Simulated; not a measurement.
The system is Nb.

```
Nb
1.0
    -1.66395    1.66395    1.66395
     1.66395   -1.66395    1.66395
     1.66395    1.66395   -1.66395
Nb
1
Direct
  0.00000 0.00000 0.00000
```

Program: an electronic-structure code. Alike in all runs: task band structure; potentials or basis all-electron LAPW, scalar-relativistic; no spin polarisation; cell as given; k mesh 11 × 11 × 11; smearing fermi-dirac 0.05 eV; basis error allowed 0.001 eV/atom.

Problem. Order these runs on this cell by their pressure, lowest first.
A. level LDA; cutoff (eV) 216
B. level PBEsol; cutoff (eV) 217
C. level r2SCAN; cutoff (eV) 217

Solution. A (-11.6 GPa), B (-7.8 GPa), C (-3.2 GPa).

Timing: 3 timed runs behind this took 15 to 18 s of wall time each, on one thread of Intel Xeon at 2.5 GHz (Skylake/Cascade Lake). The hosts were shared, so the times are rough. The program was a development build.
